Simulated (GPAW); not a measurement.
# Cu2O (Cuprite) (Pn-3m) in GPAW: a series of runs, part 2 of 2

GPAW 26.7.0. The steps go on from the part before.

### 3 Band structure, LDA

run.py

```python
from ase.dft.bandgap import bandgap
from ase.io import read, write
from ase.units import GPa
from gpaw import GPAW, PW

atoms = read('POSCAR')

calc = GPAW(mode=PW(1600),
            xc='LDA',
            kpts={'size': (5, 5, 5), 'gamma': True},
            occupations={'name': 'fermi-dirac', 'width': 0.05},
            setups='hgh',
            nbands=-23,
            convergence={'density': 1e-05, 'energy': 1e-05},
            maxiter=150,
            txt='gpaw.txt')
atoms.calc = calc
energy = atoms.get_potential_energy()
forces = atoms.get_forces()
stress = atoms.get_stress()
calc.write('gs.gpw')
write('result.traj', atoms)
print(f'Energy: {energy:.6f} eV')
print('Forces (eV/A):')
print(forces.round(4))
print('Stress (GPa):', (stress / GPa).round(3))
print('Fermi level:', round(calc.get_fermi_level(), 4), 'eV')
print(f'Gap: {bandgap(calc)[0]:.4f} eV, direct: {bandgap(calc, direct=True)[0]:.4f} eV')

path = atoms.cell.bandpath('GXMGRX,MR', npoints=100, eps=1e-4)
bs_calc = calc.fixed_density(kpts=path, symmetry='off', nbands=-36,
                             convergence={'bands': 'CBM+6.0', 'eigenstates': 1e-6}, txt='bands.txt')
bs = bs_calc.band_structure()
bs.write('bs.json')
print(f'Gap on the path: {bandgap(bs_calc)[0]:.4f} eV')
```

POSCAR

```
Cu2O
1.0
    4.2600000000      0.0000000000      0.0000000000
    0.0000000000      4.2600000000      0.0000000000
    0.0000000000      0.0000000000      4.2600000000
Cu O
4 2
Direct
    0.7500000000      0.2500000000      0.7500000000
    0.7500000000      0.7500000000      0.2500000000
    0.2500000000      0.7500000000      0.7500000000
    0.2500000000      0.2500000000      0.2500000000
    0.5000000000      0.5000000000      0.5000000000
    0.0000000000      0.0000000000      0.0000000000
```

Potentials or basis: HGH pseudopotentials, pw.

Started as:

```console
$ OMP_NUM_THREADS=1 python run.py
```

gpaw.txt:

```text
__  _  _
 | _ |_)|_||  |
 |__||  | ||/\| - 26.7.0

Input parameters:
  mode=PW(ecut=1600.0),
  convergence={'density': 1e-05, 'energy': 1e-05},
  kpts=MonkhorstPack(size=(5, 5, 5), gamma=True),
  maxiter=150,
  nbands=-23,
  occupations=Occupations(name='fermi-dirac', width=0.05),
  setups={'default': 'hgh'},
  xc=XC(name='LDA')

Diagonalizing LCAO Hamiltonian
Converting LCAO to pw mode
    .---------.
   /|         |
  / | Cu      |
 *  |         |
 |  |  O CuCu |
 |  .---------.
 | /Cu       /
 |/         /
 O---------*

Atoms  # Å, Bohr magnetons
|   | symbol |        x |        y |        z |    initial magnetic moments |
|---|--------|----------|----------|----------|-----------------------------|
| 0 |     Cu | 3.195000 | 1.065000 | 3.195000 | ( 0.0000,  0.0000,  0.0000) |
| 1 |     Cu | 3.195000 | 3.195000 | 1.065000 | ( 0.0000,  0.0000,  0.0000) |
| 2 |     Cu | 1.065000 | 3.195000 | 3.195000 | ( 0.0000,  0.0000,  0.0000) |
| 3 |     Cu | 1.065000 | 1.065000 | 1.065000 | ( 0.0000,  0.0000,  0.0000) |
| 4 |      O | 2.130000 | 2.130000 | 2.130000 | ( 0.0000,  0.0000,  0.0000) |
| 5 |      O | 0.000000 | 0.000000 | 0.000000 | ( 0.0000,  0.0000,  0.0000) |

Unit cell  # Å
| periodic |        x |        y |        z |  lengths |    angles |
|----------|----------|----------|----------|----------|-----------|
|      yes | 4.260000 | 0.000000 | 0.000000 | 4.260000 | 90.000000 |
|      yes | 0.000000 | 4.260000 | 0.000000 | 4.260000 | 90.000000 |
|      yes | 0.000000 | 0.000000 | 4.260000 | 4.260000 | 90.000000 |

Number of symmetries: 24
Symmetry operations  # r_c * U_cc + t_c -> r_c
|    | kind |            matrix            |
|----|------|------------------------------|
|  0 |  E   |  1, 0, 0,  0, 1, 0,  0, 0, 1 |
|  1 |  σ   |  1, 0, 0,  0, 0, 1,  0, 1, 0 |
|  2 |  σ   |  1, 0, 0,  0, 0,-1,  0,-1, 0 |
|  3 |  C2  |  1, 0, 0,  0,-1, 0,  0, 0,-1 |
|  4 |  σ   |  0, 1, 0,  1, 0, 0,  0, 0, 1 |
|  5 |  C3  |  0, 1, 0,  0, 0, 1,  1, 0, 0 |
|  6 |  C3  |  0, 1, 0,  0, 0,-1, -1, 0, 0 |
|  7 |  S4  |  0, 1, 0, -1, 0, 0,  0, 0,-1 |
|  8 |  C3  |  0, 0, 1,  1, 0, 0,  0, 1, 0 |
|  9 |  σ   |  0, 0, 1,  0, 1, 0,  1, 0, 0 |
| 10 |  S4  |  0, 0, 1,  0,-1, 0, -1, 0, 0 |
| 11 |  C3  |  0, 0, 1, -1, 0, 0,  0,-1, 0 |
| 12 |  C3  |  0, 0,-1,  1, 0, 0,  0,-1, 0 |
| 13 |  σ   |  0, 0,-1,  0, 1, 0, -1, 0, 0 |
| 14 |  S4  |  0, 0,-1,  0,-1, 0,  1, 0, 0 |
| 15 |  C3  |  0, 0,-1, -1, 0, 0,  0, 1, 0 |
| 16 |  S4  |  0,-1, 0,  1, 0, 0,  0, 0,-1 |
| 17 |  C3  |  0,-1, 0,  0, 0, 1, -1, 0, 0 |
| 18 |  C3  |  0,-1, 0,  0, 0,-1,  1, 0, 0 |
| 19 |  σ   |  0,-1, 0, -1, 0, 0,  0, 0, 1 |
| 20 |  C2  | -1, 0, 0,  0, 1, 0,  0, 0,-1 |
[... 84 lines left out ...]
        l=0, rc=8.9500 Bohr: 1s e=-0.871 f=2.000
        l=1, rc=8.9500 Bohr: 1p e=-0.338 f=4.000
      Number of RI-basis functions 0

Reference energy: 0.000000  # eV

eigensolver:
  PPCG
  Converge bands: occupied
  niter=2

density mixing:
  MSR1-Mixer
  Pratt-step length: 0.05
  Maximum mixing coefficient: 0.75
  Old densities: 10
  SVD Regularization: 0.005
  Good broyden scale: 1.0
  Trust region scale: 1.0
  Backstep threshold: 4.0
  History deletion threshold: 6.0
  Fourier metric: weight=20.0, sigma=0.015

occupation numbers:
  Fermi-Dirac:
    width: 0.0500  # eV

poisson solver:
  ecut: 12800.0  # eV

xc functional:
  name: None

convergence criteria:
- Maximum integral of absolute [dens]ity change: 1e-05 electrons / valence electron
- Maximum [total energy] change in last 3 cyles: 1e-05 eV / valence electron
- Maximum integral of absolute [eigenst]ate change: 4e-08 eV^2 / valence electron
maximum number of iterations: 150

SCF iterations
|iter     | |      energy | eigst |  dens |
|---------|-|-------------|-------|-------|
|iter:   1| | -938.530224 | +0.68 |       |
|iter:   2| | -938.278591 | -1.12 | -0.73 |
|iter:   3| | -937.465767 | -2.36 | -0.79 |
|iter:   4| | -937.383917 | -2.37 | -1.14 |
|iter:   5| | -937.379178 | -2.62 | -1.57 |
|iter:   6| | -937.379489 | -4.47 | -2.37 |
|iter:   7| | -937.379476 | -4.80 | -2.63 |
|iter:   8| | -937.379459c| -5.59 | -2.90 |
|iter:   9| | -937.379459c| -7.43c| -4.52 |
|iter:  10| | -937.379459c| -8.64c| -4.85 |
|iter:  11| | -937.379459c| -9.61c| -6.40c|

Converged in 11 steps
Energy contributions relative to reference atoms: (reference = 0.000000)

Energy contributions:
  Kinetic:         689.243254
  Coulomb:       -1328.018619
  Zero:            -93.737150
  External:          0.000000
  Xc:             -204.866944
  Entropy:          -0.000000
  Spinorbit:         0.000000
  ----------------------------
  Free energy:    -937.379459
  Extrapolated:   -937.379459

dipole moment: (-12.780000, -12.780000, -12.780000)  # |e|*Ang

Fermi level: -3.725
Eigenvalues  # (at kpt = [0.000, 0.000, 0.000])
| band index |      eig [eV] | occ [0-2] |
|------------|---------------|-----------|
|          0 |       -20.384 |     2.000 |
|          1 |       -20.187 |     2.000 |
|          2 |        -5.902 |     2.000 |
|          3 |        -5.902 |     2.000 |
|          4 |        -5.902 |     2.000 |
|          5 |        -4.349 |     2.000 |
[... 8 lines left out ...]
|         14 |         9.759 |     0.000 |
|         15 |         9.759 |     0.000 |
|        ... |               |           |
|         30 |        22.644 |     0.000 |

Gap: 1.174 eV
Transition (v -> c):
  (s=0, k=0, n=7, [0.00, 0.00, 0.00]) -> (s=0, k=0, n=8, [0.00, 0.00, 0.00])
No difference between direct/indirect transitions

Forces  # eV/Ang
|        x |        y |        z |
|----------|----------|----------|
|  0.00000 | -0.00000 |  0.00000 |  # Cu   0
|  0.00000 |  0.00000 | -0.00000 |  # Cu   1
| -0.00000 |  0.00000 |  0.00000 |  # Cu   2
| -0.00000 | -0.00000 | -0.00000 |  # Cu   3
|  0.00000 |  0.00000 |  0.00000 |  # O    4
|  0.00000 |  0.00000 |  0.00000 |  # O    5

Stress tensor  # eV/Ang^3
|         x |         y |         z |
|-----------|-----------|-----------|
|  0.600584 | -0.000000 | -0.000000 |
| -0.000000 |  0.600584 | -0.000000 |
| -0.000000 | -0.000000 |  0.600584 |

# Writing to gs.gpw (mode='')
```

bands.txt:

```text
Diagonalizing LCAO Hamiltonian
Converting LCAO to pw mode
convergence criteria:
- Maximum integral of absolute [eigenst]ate change: 1e-06 eV^2 / valence electron
maximum number of iterations: 150

SCF iterations
|iter     | |      energy | eigst |  dens |
[... 106 lines left out ...]
         [0.5       , 0.5       , 0.19230769],
         [0.5       , 0.5       , 0.23076923],
         [0.5       , 0.5       , 0.26923077],
         [0.5       , 0.5       , 0.30769231],
         [0.5       , 0.5       , 0.34615385],
         [0.5       , 0.5       , 0.38461538],
         [0.5       , 0.5       , 0.42307692],
         [0.5       , 0.5       , 0.46153846],
         [0.5       , 0.5       , 0.5       ]])),
  maxiter=150,
  nbands=-36,
  occupations=Occupations(name='fermi-dirac', width=0.05),
  setups={'default': 'hgh'},
  symmetry=Symmetry(point_group=False, time_reversal=False),
  xc=XC(name='LDA')
```

Wall time 4 min (1 thread of Intel Xeon 6975P-C (Granite Rapids), shared host); peak memory 1.4 GiB.

What came out:

* Free energy: -937.3795 eV
* Pressure: -96.2 GPa
* Band gap on the k mesh: 1.17 eV, direct
* Band gap along the path: 1.17 eV, direct

Levels at the corners of the path, in eV from the valence-band top:
| point | band 5 | band 6 | band 7 | band 8 | band 9 | band 10 | band 11 | band 12 |
| --- | --- | --- | --- | --- | --- | --- | --- | --- |
| Γ | -1.55 | 0.00 | 0.00 | 0.00 | 1.17 | 5.30 | 5.30 | 11.52 |
| X | -0.79 | -0.79 | -0.73 | -0.73 | 4.54 | 4.54 | 7.55 | 7.55 |
| M | -0.68 | -0.68 | -0.38 | -0.38 | 4.97 | 4.97 | 6.82 | 6.82 |
| Γ | -1.55 | 0.00 | 0.00 | 0.00 | 1.17 | 5.30 | 5.30 | 11.52 |
| R | -1.70 | -1.61 | -1.61 | -1.61 | 7.27 | 7.27 | 7.27 | 7.48 |
| X | -0.79 | -0.79 | -0.73 | -0.73 | 4.54 | 4.54 | 7.55 | 7.55 |
| M | -0.68 | -0.68 | -0.38 | -0.38 | 4.97 | 4.97 | 6.82 | 6.82 |
| R | -1.70 | -1.61 | -1.61 | -1.61 | 7.27 | 7.27 | 7.27 | 7.48 |

Caveat: the pressure on the cell as given is tens of GPa; HGH potentials are hard and often keep d shells in the core, so these values are rough. A hybrid or GW would open this gap; LDA tends to underestimate it.

### 4 Against experiment

Step 2. Against the measured gap of Cu2O, 2.17 eV (direct; quoted in “Importance of surface oxygen vacancies for ultrafast hot carrier relaxation and transport in Cu2O”, 2021, arxiv:2103.03167), the calculated 0.54 eV is off by -1.63 eV. So large a miss can be the level of theory's own, or it may mean another phase, state or a wrong row. The value is that of PBE, without temperature or zero-point motion. Semilocal functionals fall short of measured gaps as a rule.
